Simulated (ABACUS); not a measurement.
# CaMn2P2 (P-3m1) in ABACUS: reference runs

Aim: a first look at CaMn2P2 with PBE, on the cell as given and on a disturbed one.

All numbers are computed with ABACUS 3.10.1; they aren't measurements. Logs are shortened: lines on timing, memory, paths and dates and some standing lists are left out, and cuts for length are marked.

**What was measured.**

From “First-order transitions at the Neel temperatures of trigonal SrMn2P2 and CaMn2P2 single crystals containing corrugated-honeycomb Mn sublattices”, 2021, arxiv:2105.02394, for a bulk crystal of CaMn2P2: band gap 0.088 ± 0.001 eV (from transport).

How close the calculation comes is told below.

**1. Starting point**

The structure is trigonal, space group P-3m1 (No. 164). The conventional cell has a = 3.795 Å, b = 3.795 Å, c = 6.782 Å, α = 90.00°, β = 90.00°, γ = 120.00°. Around Mn (site symmetry 3m) lie 4 P at 2.27 to 2.30 Å. Ca (site symmetry -3m) is surrounded by 6 P at 2.91 Å. P (site symmetry 3m) has 4 Mn at 2.27 to 2.30 Å as nearest neighbours.

The cell is a database's computed one.

**2. Single point, PBE, collinear spin, ferromagnetic start**

INPUT

```
INPUT_PARAMETERS
suffix              CaMn2P2
calculation         scf
basis_type          pw
pseudo_dir          ./
symmetry            1
dft_functional      pbe
ecutwfc             97
pseudo_rcut         10
nspin               2
nbands              34
ks_solver           dav
smearing_method     fd
smearing_sigma      0.00367493
scf_thr             1e-08
scf_nmax            100
mixing_type         broyden
mixing_beta         0.4
cal_force           1
cal_stress          1
kpar                4
```

STRU

```
ATOMIC_SPECIES
Mn 54.9380 Mn.upf
Ca 40.0780 Ca.upf
P 30.9738 P.upf

LATTICE_CONSTANT
1.8897261246

LATTICE_VECTORS
3.7945547274 0.0000000000 0.0000000000
-1.8972773637 3.2861807900 0.0000000000
0.0000000000 0.0000000000 6.7817440000

ATOMIC_POSITIONS
Direct

Mn
0.0
2
0.6666666667 0.3333333333 0.3833500000 1 1 1 mag 4
0.3333333333 0.6666666667 0.6166500000 1 1 1 mag 4

Ca
0.0
1
0.0000000000 0.0000000000 0.0000000000 1 1 1 mag 0

P
0.0
2
0.3333333333 0.6666666667 0.2819950000 1 1 1 mag 0
0.6666666667 0.3333333333 0.7180050000 1 1 1 mag 0
```

KPT

```
K_POINTS
0
Gamma
8 8 4 0 0 0
```

Potentials or basis: PseudoDojo NC SR 0.4.1 PBE standard, plane waves.

Run with:

```console
> OMP_NUM_THREADS=1 mpirun -np 4 abacus > log
```

running log:

```text
ABACUS v3.10.1

               Atomic-orbital Based Ab-initio Computation at UStc

 ------------------------------------------------------------------------------------

 READING GENERAL INFORMATION
                           global_out_dir = OUT.CaMn2P2/
                           global_in_card = INPUT
                               pseudo_dir = ./
                              orbital_dir =
                                    DSIZE = 4
                                    GSIZE = 1

 READING UNITCELL INFORMATION
                                    ntype = 3
                  lattice constant (Bohr) = 1.88973
              lattice constant (Angstrom) = 1

 READING ATOM TYPE 1
                               atom label = Mn
                      L=0, number of zeta = 1
                      L=1, number of zeta = 1
                      L=2, number of zeta = 1
             number of atom for this type = 2
               magnetization of element 1 = 4

 READING ATOM TYPE 2
                               atom label = Ca
                      L=0, number of zeta = 1
                      L=1, number of zeta = 1
                      L=2, number of zeta = 1
             number of atom for this type = 1
               magnetization of element 2 = 0

 READING ATOM TYPE 3
                               atom label = P
                      L=0, number of zeta = 1
                      L=1, number of zeta = 1
                      L=2, number of zeta = 1
             number of atom for this type = 2
               magnetization of element 3 = 0

                        TOTAL ATOM NUMBER = 5
DIRECT COORDINATES
    atom                   x                   y                   z     mag                  vx                  vy                  vz
taud_Mn1            0.6666666667        0.3333333333        0.3833500000  4.0000        0.0000000000        0.0000000000        0.0000000000
taud_Mn2            0.3333333333        0.6666666667        0.6166500000  4.0000        0.0000000000        0.0000000000        0.0000000000
taud_Ca1            0.0000000000        0.0000000000        0.0000000000  0.0000        0.0000000000        0.0000000000        0.0000000000
taud_P1            0.3333333333        0.6666666667        0.2819950000  0.0000        0.0000000000        0.0000000000        0.0000000000
taud_P2            0.6666666667        0.3333333333        0.7180050000  0.0000        0.0000000000        0.0000000000        0.0000000000

                          Volume (Bohr^3) = 570.677
                             Volume (A^3) = 84.5655

 Lattice vectors: (Cartesian coordinate: in unit of a_0)
             +3.79455                  +0                  +0
             -1.89728            +3.28618                  +0
                   +0                  +0            +6.78174
 Reciprocal vectors: (Cartesian coordinate: in unit of 2 pi/a_0)
            +0.263536           +0.152152                  -0
                   -0           +0.304305                  -0
                   +0                  -0           +0.147455
 The esolver type has been set to : ksdft_pw

                PAO radial cut off (Bohr) = 10

 Read in pseudopotential file is Mn.upf
                     pseudopotential type = NC
          exchange-correlation functional = PBE
                 nonlocal core correction = 1
                        valence electrons = 15
                                     lmax = 2
                           number of zeta = 4
                     number of projectors = 6
                           L of projector = 0
[... 5 lines left out ...]
                PAO radial cut off (Bohr) = 10

 Read in pseudopotential file is Ca.upf
                     pseudopotential type = NC
          exchange-correlation functional = PBE
                 nonlocal core correction = 1
                        valence electrons = 10
                                     lmax = 2
                           number of zeta = 3
                     number of projectors = 6
                           L of projector = 0
[... 5 lines left out ...]
                PAO radial cut off (Bohr) = 10

 Read in pseudopotential file is P.upf
                     pseudopotential type = NC
          exchange-correlation functional = PBE
                 nonlocal core correction = 1
                        valence electrons = 5
                                     lmax = 2
                           number of zeta = 2
                     number of projectors = 6
                           L of projector = 0
                           L of projector = 0
                           L of projector = 1
                           L of projector = 1
                           L of projector = 2
                           L of projector = 2
     initial pseudo atomic orbital number = 33
 The readin total magnetization is 8

 SETUP THE ELECTRONS NUMBER
            electron number of element Mn = 15
      total electron number of element Mn = 30
            electron number of element Ca = 10
      total electron number of element Ca = 10
             electron number of element P = 5
       total electron number of element P = 10
            AUTOSET number of electrons:  = 50
                           occupied bands = 25
                                   NBANDS = 34
                                   NLOCAL = 45

[... 99 lines left out ...]
                               nkstot_ibz = 35
K-POINTS REDUCTION ACCORDING TO SYMMETRY
     IBZ    DIRECT_X    DIRECT_Y    DIRECT_Z  WEIGHT  ibz2bz
       1  0.00000000  0.00000000  0.00000000  0.0039       0
       2 -0.12500000  0.12500000  0.00000000  0.0234       1
       3 -0.25000000  0.25000000  0.00000000  0.0234       2
       4 -0.37500000  0.37500000  0.00000000  0.0234       3
       5  0.50000000  0.50000000  0.00000000  0.0117       4
       6 -0.12500000  0.25000000  0.00000000  0.0234       9
[... 22 lines left out ...]
      29 -0.37500000  0.37500000  0.50000000  0.0234     131
      30  0.50000000  0.50000000  0.50000000  0.0117     132
[... 5 further k points ...]

                               nkstot now = 35
[... K-POINTS DIRECT COORDINATES: 35 rows ...]

           k-point number in this process = 9
       minimum distributed K point number = 8
[... stars of the k points ...]
                             nks(nspin=2) = 18
                          nkstot(nspin=2) = 70

[... K-POINTS CARTESIAN COORDINATES: 18 rows ...]

[... K-POINTS DIRECT COORDINATES: 18 rows ...]

 SETUP PLANE WAVES FOR WAVE FUNCTIONS
     energy cutoff for wavefunc (unit:Ry) = 97
              fft grid for wave functions = [ 45, 45, 81 ]
                    number of plane waves = 11875
                         number of sticks = 421

 PARALLEL PW FOR WAVE FUNCTIONS
     PROC   COLUMNS(POT)             PW
        1            421          11875
 --------------- sum -------------------
        1            421          11875

 SETUP NONLOCAL PSEUDOPOTENTIALS IN PLANE WAVE BASIS
 Mn non-local projectors:
 projector 1 L=0
 projector 2 L=0
 projector 3 L=1
 projector 4 L=1
 projector 5 L=2
 projector 6 L=2
 Ca non-local projectors:
 projector 1 L=0
 projector 2 L=0
 projector 3 L=1
 projector 4 L=1
 projector 5 L=2
 projector 6 L=2
 P non-local projectors:
 projector 1 L=0
 projector 2 L=0
 projector 3 L=1
 projector 4 L=1
 projector 5 L=2
 projector 6 L=2
      TOTAL NUMBER OF NONLOCAL PROJECTORS = 90

 Init Non-Local PseudoPotential table :
 Init Non-Local-Pseudopotential done.

                                     npwx = 9224

 Make real space PAO into reciprocal space.
       max mesh points in Pseudopotential = 1001
     dq(describe PAO in reciprocal space) = 0.01
                                    max q = 1186

 number of pseudo atomic orbitals for Mn is 4
WARNING: norm of atomic wavefunction # 4 of atomic type Mn is 0.999871, renormalized

 number of pseudo atomic orbitals for Ca is 3
WARNING: norm of atomic wavefunction # 3 of atomic type Ca is 0.998766, renormalized

 number of pseudo atomic orbitals for P is 2
WARNING: norm of atomic wavefunction # 2 of atomic type P is 0.999977, renormalized

 -------------------------------------------
 SELF-CONSISTENT
 -------------------------------------------
                                 init_chg = atomic

 PW ALGORITHM --------------- ION=   1  ELEC=   1--------------------------------

 Notice: Threshold on eigenvalues was too large.
 hsover_error=0.5 > DRHO=0.392802
 Origin diag ethr = 0.01
 New diag ethr = 0.000785603
          total magnetism (Bohr mag/cell) = 5.25333
       absolute magnetism (Bohr mag/cell) = 5.80807
                        nelec for spin up = 27.6267
                      nelec for spin down = 22.3733

 Density error is 0.384939402595
                          Error Threshold = 0.00078560349308
----------------------------------------------------------
     Energy           Rydberg                 eV
----------------------------------------------------------
 E_KohnSham     -540.9781724643      -7360.3856391415
 E_Harris       -532.3299958596      -7242.7211600065
 E_Fermi        0.7899315876         10.7475706220
----------------------------------------------------------
[... 151 lines left out ...]
 Density error is 7.150570738e-09
                          Error Threshold = 3.11397997854e-10
----------------------------------------------------------
     Energy           Rydberg                 eV
----------------------------------------------------------
 E_KohnSham     -541.0523821328      -7361.3953134789
 E_KS(sigma->0) -541.0513924730      -7361.3818484665
 E_Harris       -541.0518533926      -7361.3881195994
 E_band         -47.4569460576       -645.6848760622
 E_one_elec     -329.4149944722      -4481.9209314605
 E_Hartree      184.8699880712       2515.2852269605
 E_xc           -96.3342887756       -1310.6952401254
 E_Ewald        -300.1711076366      -4084.0374388287
 E_entropy(-TS) -0.0019793196        -0.0269300248
 E_descf        0.0000000000         0.0000000000
 E_exx          0.0000000000         0.0000000000
 E_Fermi        0.8161288164         11.1040022045
----------------------------------------------------------

 charge density convergence is achieved
 final etot is -7361.3953135 eV
 EFERMI = 11.104002205 eV

 STATE ENERGY(eV) AND OCCUPATIONS    NSPIN == 2
SPIN UP :
 1/9 kpoint (Cartesian) = 0.0000 0.0000 0.0000 (9101 pws)
       1       -68.9950     0.00390625
       2       -68.9680     0.00390625
       3       -37.9124     0.00390625
       4       -37.9124     0.00390625
       5       -37.8443     0.00390625
       6       -37.8443     0.00390625
[... 206 lines left out ...]
      33        15.2886    1.05414e-38
      34        15.3233    5.26486e-39

[... levels at 12 further k points ...]

------------------------------------------------------------------------------------------
 TOTAL-FORCE (eV/Angstrom)
------------------------------------------------------------------------------------------
                       Mn1         0.0000000000         0.0000000000         0.0171581537
                       Mn2         0.0000000000         0.0000000000        -0.0171581537
                       Ca1         0.0000000000         0.0000000000         0.0000000000
                        P1         0.0000000000         0.0000000000        -0.0898442878
                        P2         0.0000000000         0.0000000000         0.0898442878
------------------------------------------------------------------------------------------

----------------------------------------------------------------
 TOTAL-STRESS (KBAR)
----------------------------------------------------------------
         4.1195639094         0.0000000000        -0.0000000000
        -0.0000000000         4.1195639094         0.0000000000
        -0.0000000000        -0.0000000000         1.8916330828
----------------------------------------------------------------
 TOTAL-PRESSURE: 3.376920 KBAR

 --------------------------------------------
 !FINAL_ETOT_IS -7361.3953134788916941 eV
 --------------------------------------------
```

It took 96 s on 4 MPI ranks of Intel Xeon 6975P-C (Granite Rapids), shared host; peak memory 1.3 GiB.

What came out:

- Free energy: -7361.3953 eV
- Pressure: 0.3 GPa
- Largest force: 0.090 eV/Å
- Band gap on the k mesh: none (metal or under the smearing width)
- Net moment: 4.13 μB per cell
- Absolute moment: 4.70 μB per cell

Forces on the atoms (eV/Å):
```
Mn   0.000  0.000  0.017
Mn   0.000  0.000 -0.017
Ca   0.000  0.000  0.000
P    0.000  0.000 -0.090
P    0.000  0.000  0.090
```

Stress tensor (GPa, compression positive):
```
0.41 0.00 0.00
0.00 0.41 0.00
0.00 0.00 0.19
```

Caveat: only a ferromagnetic start was run, and an antiferromagnetic order may lie lower in energy.

**3. Single point, PBE, collinear spin, ferromagnetic start (atoms moved at random, drawn with an rms of 0.05 Å)**

INPUT is that of step 2.

STRU

```
ATOMIC_SPECIES
Mn 54.9380 Mn.upf
Ca 40.0780 Ca.upf
P 30.9738 P.upf

LATTICE_CONSTANT
1.8897261246

LATTICE_VECTORS
3.7945547274 0.0000000000 0.0000000000
-1.8972773637 3.2861807900 0.0000000000
0.0000000000 0.0000000000 6.7817440000

ATOMIC_POSITIONS
Direct

Mn
0.0
2
0.6759300000 0.3261750000 0.3868330000 1 1 1 mag 4
0.3465630000 0.6819980000 0.6143520000 1 1 1 mag 4

Ca
0.0
1
-0.0289380000 -0.0164530000 0.0016910000 1 1 1 mag 0

P
0.0
2
0.3401900000 0.6568830000 0.2783470000 1 1 1 mag 0
0.6520810000 0.3185160000 0.7169230000 1 1 1 mag 0
```

KPT is that of step 2.

Potentials or basis: PseudoDojo NC SR 0.4.1 PBE standard, plane waves.

Run with:

```console
> OMP_NUM_THREADS=1 mpirun -np 4 abacus > log
```

running log:

```text
ABACUS v3.10.1

               Atomic-orbital Based Ab-initio Computation at UStc

 ------------------------------------------------------------------------------------

 READING GENERAL INFORMATION
                           global_out_dir = OUT.CaMn2P2/
                           global_in_card = INPUT
                               pseudo_dir = ./
                              orbital_dir =
                                    DSIZE = 4
                                    GSIZE = 1

 READING UNITCELL INFORMATION
                                    ntype = 3
                  lattice constant (Bohr) = 1.88973
              lattice constant (Angstrom) = 1

 READING ATOM TYPE 1
                               atom label = Mn
                      L=0, number of zeta = 1
                      L=1, number of zeta = 1
                      L=2, number of zeta = 1
             number of atom for this type = 2
               magnetization of element 1 = 4

 READING ATOM TYPE 2
                               atom label = Ca
                      L=0, number of zeta = 1
                      L=1, number of zeta = 1
                      L=2, number of zeta = 1
             number of atom for this type = 1
               magnetization of element 2 = 0

[... 494 lines left out ...]
 E_Harris       -541.0452132124      -7361.2977753141
 E_band         -47.4474365832       -645.5554930256
 E_one_elec     -331.7913737214      -4514.2532298590
 E_Hartree      186.0673652231       2531.5763788813
 E_xc           -96.3415416553       -1310.7939206170
 E_Ewald        -298.9776609032      -4067.7997629950
 E_entropy(-TS) -0.0019740083        -0.0268577605
 E_descf        0.0000000000         0.0000000000
 E_exx          0.0000000000         0.0000000000
 E_Fermi        0.8156485526         11.0974678808
----------------------------------------------------------

 charge density convergence is achieved
 final etot is -7361.2973924 eV
 EFERMI = 11.097467881 eV

 STATE ENERGY(eV) AND OCCUPATIONS    NSPIN == 2
SPIN UP :
 1/33 kpoint (Cartesian) = 0.0000 0.0000 0.0000 (9101 pws)
       1       -69.0051     0.00390625
       2       -68.9432     0.00390625
       3       -37.9200     0.00390625
       4       -37.9143     0.00390625
       5       -37.8313     0.00390625
       6       -37.8132     0.00390625
[... 206 lines left out ...]
      33        15.2226    1.15433e-38
      34        15.4129    2.56868e-40

[... levels at 60 further k points ...]

------------------------------------------------------------------------------------------
 TOTAL-FORCE (eV/Angstrom)
------------------------------------------------------------------------------------------
                       Mn1        -0.1624536311         0.0544435169        -0.4680224887
                       Mn2        -0.3144143513        -1.2008974210         0.0588761357
                       Ca1         0.4158469315         0.1213823340        -0.1388935447
                        P1        -0.1949940193         0.0609707603         0.1968959566
                        P2         0.2560150702         0.9641008098         0.3511439410
------------------------------------------------------------------------------------------

----------------------------------------------------------------
 TOTAL-STRESS (KBAR)
----------------------------------------------------------------
        -8.5445693920        -2.2110175391        -0.2637034402
        -2.2110175391        20.4932165530         4.1583189537
        -0.2637034402         4.1583189537        13.9956950575
----------------------------------------------------------------
 TOTAL-PRESSURE: 8.648114 KBAR

 --------------------------------------------
 !FINAL_ETOT_IS -7361.2973923501640456 eV
 --------------------------------------------
```

Run time: 6.5 min. Hardware: 4 MPI ranks of Intel Xeon 6975P-C (Granite Rapids), shared host; peak memory 2.2 GiB.

Results:

| Item | Value |
| --- | --- |
| Free energy | -7361.2974 eV |
| Pressure | 0.9 GPa |
| Largest force | 1.243 eV/Å |
| Band gap on the k mesh | none (metal or under the smearing width) |
| Net moment | 4.13 μB per cell |
| Absolute moment | 4.70 μB per cell |

Forces in eV/Å, atoms in the order of the input:
```
Mn  -0.162  0.054 -0.468
Mn  -0.314 -1.201  0.059
Ca   0.416  0.121 -0.139
P   -0.195  0.061  0.197
P    0.256  0.964  0.351
```

Caveat: only a ferromagnetic start was run, and an antiferromagnetic order may lie lower in energy.

**4. Comparison with measurements**

Step 2. Measured gap of CaMn2P2: 0.088 eV (from transport; “First-order transitions at the Neel temperatures of trigonal SrMn2P2 and CaMn2P2 single crystals containing corrugated-honeycomb Mn sublattices”, 2021, arxiv:2105.02394). This calculation gives 0.00 eV (-0.09 eV). The value is that of PBE on a finite k mesh, which can miss the band edges, without temperature or zero-point motion. Semilocal functionals fall short of measured gaps as a rule. The run's magnetic order (collinear spin, ferromagnetic start) needn't be the measured crystal's. The cell is a database's relaxed one, not the measured one, which moves gaps too.
